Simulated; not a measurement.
# ThPt2B2C (ThB2Pt2C-type): how the settings move a calculation

How sensitive is a calculation of ThPt2B2C (ThB2Pt2C-type) to its settings? A reference run comes first, then three runs with altered input.

Program: an electronic-structure code. Level of theory: reference: DFT PBE, scalar-relativistic, plane waves, PAW. These are calculated values, not measurements.

14 further runs of the same task are left out: 1 that didn't finish, 13 set aside as unsound or not needed.

**1. The system as given**

It takes space group I4/mmm (No. 139, tetragonal). The conventional cell has a = 3.838 Å, b = 3.838 Å, c = 10.941 Å, α = 90.00°, β = 90.00°, γ = 90.00°. B (site symmetry 4mm) is surrounded by 1 C at 1.49 Å. C (site symmetry 4/mmm) is surrounded by 2 B at 1.49 Å. Around Pt (site symmetry -4m2) lie 4 B at 2.29 Å. Th (site symmetry 4/mmm) has 4 C at 2.71 Å and 8 B at 3.10 Å as nearest neighbours.

Coordinates:

```xyz
6
Lattice="-1.9192 1.9192 5.4703 1.9192 -1.9192 5.4703 1.9192 1.9192 -5.4703" Properties=species:S:1:pos:R:3 pbc="T T T"
B     0.0000    0.0000    6.9619
B     0.0000    0.0000    3.9788
C     0.0000    0.0000    5.4703
Pt    1.9192    0.0000    2.7352
Pt    0.0000    1.9192    2.7352
Th    0.0000    0.0000    0.0000
```

**2. Baseline**

input.yaml reads:

```yaml
crystal:
  lattice:
    - [-1.919152869, 1.919152869, 5.4703249639]
    - [1.919152869, -1.919152869, 5.4703249639]
    - [1.919152869, 1.919152869, -5.4703249639]
  atoms:
    - { symbol: B, position: [0.636332741, 0.636332741, 0.0] }
    - { symbol: B, position: [0.363667259, 0.363667259, 0.0] }
    - { symbol: C, position: [0.5, 0.5, 0.0] }
    - { symbol: Pt, position: [0.25, 0.75, 0.5] }
    - { symbol: Pt, position: [0.75, 0.25, 0.5] }
    - { symbol: Th, position: [0.0, 0.0, 0.0] }
basis:
  ecutwfc: 420
  ecutrho_ratio: 4
kpoints:
  mp_grid: { grid: [8, 8, 8] }
hamiltonian:
  xc: pbe
scf:
  occupations: { method: gaussian, width: 0.05 }
output:
  forces: true
  stress: true
  eigenvalues: true
relax:
  f_tol: 0.01
  max_steps: 40
  cell: { stress_tol: 0.1, fix: [volume] }
```

On the command line:

```sh
$ dft run input.yaml --threads 8 --pin off --max-ram 12288MiB --backend cpu --events-out ev --progress --plain --runs-dir out
```

From the output:

```text
[...]
Basis set: ecut = 420 eV, 1599 PW (Γ), FFT grids on a1+a3, a2+a3, a3, exchange–correlation on 54×54×90 points (8 copies of the dense FFT grid, shifted against one another)
[...]
k-points: 59 of 512
[...]
SCF iter   1: F=—  HF=-38846.303508 eV  |F-HF|=—  |Δ(HF+E_count)|=         —  Δρ=5.71e-3  dr2=1.29e-2  ethr=1.77e-3  ⟨swp⟩=5.0  Hψ=7596  notcnv=0
preconditioner: auto → Kerker (q_TF=auto, 2.583 Å⁻¹)  [metal: Δε(μ)=0.021 eV  Ē_g=8.684 eV  σ=0.050 eV  W_gap=0.24  n_scr=24 (ndim 8)  ℏωp=26.2 eV  f_vac=0.000  D(μ)=3.81/eV (n_scr^D=32)]
SCF iter   2: F=—  HF=-38846.303465 eV  |F-HF|=—  |Δ(HF+E_count)|=   4.40e-5  Δρ=3.20e-3  dr2=4.43e-3  ethr=2.22e-5  ⟨swp⟩=2.0  Hψ=3367  notcnv=0  defer=6
[...]
relax step   1: F+E_penalty+E_count = -38846.30316236 eV  Δ(F+E_penalty+E_count) = +0.000e0 eV  max|allowed force component| = 1.200e-2 eV/Å  Δτ_max = 0.0000 Å  P = +0.011 GPa  Ω = 80.592 Å³  fix = [volume]  reactions: volume +0.011 GPa  (7 SCF iters, dr2 thre
[...]
relax step   2: F+E_penalty+E_count = -38846.30316630 eV  Δ(F+E_penalty+E_count) = -3.945e-6 eV  max|allowed force component| = 6.527e-3 eV/Å  Δτ_max = 0.0002 Å  P = +0.005 GPa  Ω = 80.592 Å³  energy of the carried Pulay correction = -1.320e-17 eV  fix = [volu
[...]
SCF iter   3: F=—  HF=-38846.303166 eV  |F-HF|=—  |Δ(HF+E_count)|=  9.46e-11  Δρ=5.24e-7  dr2=2.70e-10  ethr=1.00e-12  ⟨swp⟩=7.5  Hψ=8430  notcnv=0
SCF iter   4: F=-38846.303166 eV  HF=-38846.303166 eV  |F-HF|=7.28e-12  |Δ(HF+E_count)|=  5.09e-11  Δρ=8.80e-8  dr2=6.48e-12  ethr=1.00e-12  ⟨swp⟩=4.0  Hψ=6633  notcnv=0
[...]
relax step   3: F+E_penalty+E_count = -38846.30316630 eV  Δ(F+E_penalty+E_count) = -1.797e-9 eV  max|allowed force component| = 6.496e-3 eV/Å  Δτ_max = 0.0000 Å  P = +0.005 GPa  Ω = 80.592 Å³  fix = [volume]  reactions: volume +0.005 GPa  stress off target by 
[...]
SCF converged after 4 iterations
Free energy (F): -38846.303166 eV
[...]
E sigma→0 (E₀):  -38846.300637 eV
[...]
Fermi energy:    18.091718 eV
[...]
  P = ⅓ Tr σ = 0.0051 GPa (0.051 kbar)
[...]
--- Relaxed structure (2 steps of the walk, 2 accepted, 1 SCFs on fresh bases) ---
[...]
```

Wall time 3.8 s (8 threads of Arm Neoverse V2, shared host); peak memory 0.58 GiB.

**3. Changed: ecutrho_ratio 6, hubbard.sites [{species: Th, l: f, u_eff: 2.0}], hubbard.double_counting fll**

input.yaml reads:

```yaml
crystal:
  lattice:
    - [-1.919158249805, 1.919158249805, 5.470294289297]
    - [1.919158249805, -1.919158249805, 5.470294289297]
    - [1.919158249805, 1.919158249805, -5.470294289297]
  atoms:
    - { symbol: B, position: [0.6363526755922, 0.6363526755922, -8.557589702259e-36] }
    - { symbol: B, position: [0.3636473244078, 0.3636473244078, -3.833312998532e-36] }
    - { symbol: C, position: [0.5, 0.5, -7.959471186987e-36] }
    - { symbol: Pt, position: [0.25, 0.75, 0.5] }
    - { symbol: Pt, position: [0.75, 0.25, 0.5] }
    - { symbol: Th, position: [-2.846368958118e-36, -4.75739044776e-36, -3.936377598321e-36] }
basis:
  ecutwfc: 420
  ecutrho_ratio: 6
kpoints:
  mp_grid: { grid: [8, 8, 8] }
hamiltonian:
  xc: pbe
  hubbard: { sites: [{ species: Th, l: f, u_eff: 2.0 }], double_counting: fll }
scf:
  occupations: { method: gaussian, width: 0.05 }
output:
  forces: true
  stress: true
```

On the command line:

```sh
$ dft run input.yaml --threads 8 --pin off --max-ram 12288MiB --backend cpu --events-out ev --progress --plain --runs-dir out
```

Log, cut to the lines that bear on the results:

```text
Warning: RAYON_NUM_THREADS=8 ignored (pool sized by the plan → 8); use --threads N
[...]
B: projections on atomic orbitals take those of the free atom [He] 2s2 2p1, of charge +0.00 (hamiltonian.pseudopotentials.projection_atoms); the dataset's partial waves leave at most 3.0e-9 of an orbital's norm unspanned inside its sphere
C: projections on atomic orbitals take those of the free atom [He] 2s2 2p2, of charge +0.00 (hamiltonian.pseudopotentials.projection_atoms); the dataset's partial waves leave at most 3.7e-9 of an orbital's norm unspanned inside its sphere
Pt: projections on atomic orbitals take those of the free atom [Kr 4d10 4f14] 5s2 5p6 5d9 6s1, of charge +0.00 (hamiltonian.pseudopotentials.projection_atoms); the dataset's partial waves leave at most 9.1e-5 of an orbital's norm unspanned inside its sphere
Th: projections on atomic orbitals take those of the free atom [Xe 4f14 5d10] 5f0 6s2 6p6 6d2 7s2, of charge +0.00 (hamiltonian.pseudopotentials.projection_atoms); the dataset's partial waves leave at most 9.8e-5 of an orbital's norm unspanned inside its sphere
[...]
Pseudopotentials: kind: paw
Pseudopotential: B, paw, valence charge 3, recommended cutoff 420 eV (normal), B.paw
Pseudopotential: C, paw, valence charge 4, recommended cutoff 420 eV (normal), C.paw
Pseudopotential: Pt, paw, valence charge 18, recommended cutoff 420 eV (normal), Pt.paw
Pseudopotential: Th, paw, valence charge 12, recommended cutoff 420 eV (normal), Th.paw
Functional definition: PBE
[...]
Crystal: 6 atoms, lattice volume = 80.592 Å³
Basis set: ecut = 420 eV, 1599 PW (Γ), FFT grids on a1+a3, a2+a3, a3, exchange–correlation on 64×64×100 points (8 copies of the dense FFT grid, shifted against one another)
Bands: 35, of which v1, the nominal top of the filled ones, is band 29 counted from 1 (28 counted from 0)
Symmetry: 16 space group operations
Space group: I4/mmm (ITA 139), of the structure as read, at distance tolerance 4.3e-5 Å
k-points: 59 of 512
[...]
SCF iter   1: F=—  HF=-38860.592785 eV  |F-HF|=—  |Δ(HF+E_count)|=         —  Δρ=2.50e-1  dr2=1.35e2  ethr=3.10e-3  ⟨swp⟩=4.8  Hψ=7098  notcnv=0
[...]
SCF iter  10: F=-38845.765098 eV  HF=-38845.765098 eV  |F-HF|=6.08e-9  |Δ(HF+E_count)|=   3.06e-8  Δρ=2.93e-6  dr2=8.93e-9  ethr=1.72e-10  ⟨swp⟩=4.9  Hψ=6967  notcnv=0
[...]
SCF converged after 10 iterations
Free energy (F): -38845.765098 eV
[...]
E sigma→0 (E₀):  -38845.763872 eV
Entropy (-TS):   -0.002452 eV (-0.409 meV/atom)
Fermi energy:    18.202759 eV
[...]
--- Forces (eV/Å), atoms counted from 1 ---
  atom   1  B      0.00000000     0.00000000    -0.01650320
  atom   2  B      0.00000000     0.00000000     0.01650320
  atom   3  C     -0.00000000     0.00000000     0.00000000
  atom   4  Pt     0.00000000     0.00000000     0.00000000
  atom   5  Pt     0.00000000     0.00000000     0.00000000
  atom   6  Th    -0.00000000     0.00000000    -0.00000000
[...]
--- Stress (GPa, compression-positive) ---
        1.199486       0.000000       0.000000
        0.000000       1.199486       0.000000
        0.000000       0.000000       0.982058
  P = ⅓ Tr σ = 1.1270 GPa (11.270 kbar)
Occupation matrices written to <dir>
```

It took 2.3 s on 8 threads of Arm Neoverse V2, shared host; peak memory 0.76 GiB.

Changing the numerical grids and Hubbard U moves the energy by +89.7 meV/atom, and the pressure goes from 0.0 to 1.1 GPa. The U term adds an energy of its own, so the shift says nothing about which run is better.

**4. Changing settings: occupations.width 0.1**

input.yaml reads:

```yaml
crystal:
  lattice:
    - [-1.919158249805, 1.919158249805, 5.470294289297]
    - [1.919158249805, -1.919158249805, 5.470294289297]
    - [1.919158249805, 1.919158249805, -5.470294289297]
  atoms:
    - { symbol: B, position: [0.6363526755922, 0.6363526755922, -8.557589702259e-36] }
    - { symbol: B, position: [0.3636473244078, 0.3636473244078, -3.833312998532e-36] }
    - { symbol: C, position: [0.5, 0.5, -7.959471186987e-36] }
    - { symbol: Pt, position: [0.25, 0.75, 0.5] }
    - { symbol: Pt, position: [0.75, 0.25, 0.5] }
    - { symbol: Th, position: [-2.846368958118e-36, -4.75739044776e-36, -3.936377598321e-36] }
basis:
  ecutwfc: 420
  ecutrho_ratio: 4
kpoints:
  mp_grid: { grid: [8, 8, 8] }
hamiltonian:
  xc: pbe
scf:
  occupations: { method: gaussian, width: 0.1 }
output:
  forces: true
  stress: true
  write_density: true
  write_potential: true
  elf: true
  volumetric_format: npy
```

On the command line:

```sh
$ dft run input.yaml --threads 8 --pin off --max-ram 12288MiB --backend cpu --events-out ev --progress --plain --runs-dir out
```

Log, cut to the lines that bear on the results:

```text
Warning: RAYON_NUM_THREADS=8 ignored (pool sized by the plan → 8); use --threads N
[...]
Pseudopotentials: kind: paw
Pseudopotential: B, paw, valence charge 3, recommended cutoff 420 eV (normal), B.paw
Pseudopotential: C, paw, valence charge 4, recommended cutoff 420 eV (normal), C.paw
Pseudopotential: Pt, paw, valence charge 18, recommended cutoff 420 eV (normal), Pt.paw
Pseudopotential: Th, paw, valence charge 12, recommended cutoff 420 eV (normal), Th.paw
Functional definition: PBE
[...]
Crystal: 6 atoms, lattice volume = 80.592 Å³
Basis set: ecut = 420 eV, 1599 PW (Γ), exchange–correlation on 90×90×90 points (8 copies of the dense FFT grid, shifted against one another)
Bands: 35, of which v1, the nominal top of the filled ones, is band 29 counted from 1 (28 counted from 0)
Symmetry: 16 space group operations
Space group: I4/mmm (ITA 139), of the structure as read, at distance tolerance 4.3e-5 Å
[...]
SCF iter   7: F=-38846.310120 eV  HF=-38846.310120 eV  |F-HF|=5.00e-8  |Δ(HF+E_count)|=   1.40e-8  Δρ=5.38e-6  dr2=5.88e-8  ethr=1.72e-10  ⟨swp⟩=14.1  Hψ=15490  notcnv=0
[...]
SCF converged after 7 iterations
Free energy (F): -38846.310120 eV
[...]
E sigma→0 (E₀):  -38846.301431 eV
Entropy (-TS):   -0.017378 eV (-2.896 meV/atom)
Fermi energy:    18.096450 eV
[...]
--- Forces (eV/Å), atoms counted from 1 ---
  atom   1  B      0.00000000     0.00000000     0.02511775
  atom   2  B     -0.00000000     0.00000000    -0.02511775
  atom   3  C      0.00000000     0.00000000     0.00000000
  atom   4  Pt     0.00000000     0.00000000     0.00000000
  atom   5  Pt     0.00000000     0.00000000     0.00000000
  atom   6  Th    -0.00000000     0.00000000     0.00000000
[...]
--- Stress (GPa, compression-positive) ---
        0.038139      -0.000000      -0.000000
       -0.000000       0.038139       0.000000
       -0.000000      -0.000000      -0.040699
  P = ⅓ Tr σ = 0.0119 GPa (0.119 kbar)
--- Band table (eV; the first three rows and the last of 59) ---
[...]
```

Wall time 1.7 s (8 threads of Arm Neoverse V2, shared host); peak memory 0.61 GiB.

Changing the smearing hardly moves the energy: -0.1 meV/atom.

**5. Changing settings: pseudopotentials.kind nc, pseudopotentials.accuracy standard, dr2_threshold 1.0e-11**

input.yaml reads:

```yaml
crystal:
  lattice:
    - [-1.919158249805, 1.919158249805, 5.470294289297]
    - [1.919158249805, -1.919158249805, 5.470294289297]
    - [1.919158249805, 1.919158249805, -5.470294289297]
  atoms:
    - { symbol: B, position: [0.6363526755922, 0.6363526755922, -8.557589702259e-36] }
    - { symbol: B, position: [0.3636473244078, 0.3636473244078, -3.833312998532e-36] }
    - { symbol: C, position: [0.5, 0.5, -7.959471186987e-36] }
    - { symbol: Pt, position: [0.25, 0.75, 0.5] }
    - { symbol: Pt, position: [0.75, 0.25, 0.5] }
    - { symbol: Th, position: [-2.846368958118e-36, -4.75739044776e-36, -3.936377598321e-36] }
basis:
  ecutwfc: 420
  ecutrho_ratio: 4
kpoints:
  mp_grid: { grid: [8, 8, 8] }
hamiltonian:
  xc: pbe
  pseudopotentials: { kind: nc, accuracy: standard }
scf:
  occupations: { method: gaussian, width: 0.05 }
  convergence: { dr2_threshold: 1.0e-11 }
output:
  forces: true
  stress: true
```

On the command line:

```sh
$ dft run input.yaml --threads 8 --pin off --max-ram 12288MiB --backend cpu --events-out ev --progress --plain --runs-dir out
```

Log, cut to the lines that bear on the results:

```text
Warning: basis.ecutwfc = 420 eV is below the records' recommended 1142.878222 eV, and the density's cutoff is lower with it unless basis.ecutrho_ratio is high enough to keep the records' density cutoff: compare with a run at a higher cutoff
Warning: basis.ecutrho_ratio = 4 (ecutrho = 1680 eV) is below the records' recommended 4571.512889 eV
Warning: RAYON_NUM_THREADS=8 ignored (pool sized by the plan → 8); use --threads N
[...]
Pseudopotentials: kind: nc
Pseudopotential: B, nc, valence charge 3, recommended cutoff 1034.032677 eV (normal), B.nc.paw (PseudoDojo's, or run here from an input of PseudoDojo's; its table is named by hamiltonian.pseudopotentials.accuracy)
Pseudopotential: C, nc, valence charge 4, recommended cutoff 1115.666836 eV (normal), C.nc.paw (PseudoDojo's, or run here from an input of PseudoDojo's; its table is named by hamiltonian.pseudopotentials.accuracy)
[...]
Symmetry: 16 space group operations
Space group: I4/mmm (ITA 139), of the structure as read, at distance tolerance 4.3e-5 Å
k-points: 59 of 512
[...]
SCF iter   1: F=—  HF=-12128.642383 eV  |F-HF|=—  |Δ(HF+E_count)|=         —  Δρ=3.28e-1  dr2=1.91e2  ethr=3.10e-3  ⟨swp⟩=6.6  Hψ=10155  notcnv=0
[...]
SCF iter  13: F=-12107.686380 eV  HF=-12107.686380 eV  |F-HF|=0.00e0  |Δ(HF+E_count)|=  5.46e-12  Δρ=6.40e-8  dr2=3.72e-12  ethr=1.00e-12  ⟨swp⟩=7.7  Hψ=12497  notcnv=0
[...]
SCF converged after 13 iterations
Free energy (F): -12107.686380 eV
[...]
E sigma→0 (E₀):  -12107.685052 eV
Entropy (-TS):   -0.002656 eV (-0.443 meV/atom)
Fermi energy:    19.808378 eV
[...]
--- Forces (eV/Å), atoms counted from 1 ---
  atom   1  B      0.00000000     0.00000000    -0.07201414
  atom   2  B      0.00000000     0.00000000     0.07201414
  atom   3  C     -0.00000000     0.00000000    -0.00000000
  atom   4  Pt     0.00000000    -0.00000000     0.00000000
  atom   5  Pt     0.00000000    -0.00000000     0.00000000
  atom   6  Th    -0.00000000     0.00000000     0.00000000
[...]
--- Stress (GPa, compression-positive) ---
        5.698503       0.000000       0.000000
        0.000000       5.698503       0.000000
       -0.000000       0.000000       6.392039
  P = ⅓ Tr σ = 5.9297 GPa (59.297 kbar)
```

It took 1.7 s on 8 threads of Arm Neoverse V2, shared host; peak memory 0.47 GiB.

After a change of potentials the difference of the totals has no physical meaning; the pressure goes from 0.0 to 5.9 GPa and the largest force goes from 0.01 to 0.07 eV/Å. The cutoff is far under what these potentials recommend, so these values carry a basis error that can be large.

**6. Side by side**

| run | ending | energy change | pressure (GPa) | gap (eV) | force (eV/Å) | cycles | time |
| --- | --- | --- | --- | --- | --- | --- | --- |
| reference | converged | 0 | 0.0 | 0.00 | 0.01 | - | 3.8 s |
| 1: ecutrho_ratio 6, hubbard.sites [{species: Th, l: f, u_eff: 2.0}], hubbard.double_counting fll | converged | +89.7 meV/atom (U changed: no physical gain or loss) | 1.1 | 0.00 | 0.02 | 10 | 2.3 s |
| 2: occupations.width 0.1 | converged | -0.1 meV/atom (σ→0) | 0.0 | 0.00 | 0.03 | 7 | 1.7 s |
| 3: pseudopotentials.kind nc, pseudopotentials.accuracy standard, dr2_threshold 1.0e-11 | converged | not comparable | 5.9 | 0.00 | 0.07 | 13 | 1.7 s |

Times don't compare one to one where runs were asked for different outputs or read a saved state (see the inputs); cycles may leave out searches for a lower state.

What this shows: «occupations.width 0.1» moves the energy by -0.1 meV/atom. Run 3 ran under the cutoff that the potentials recommend, as the log warns, so basis error is mixed into its values, and swamps them where the cutoff is far short. A changed U is a change of model: its shifts are not errors of convergence.
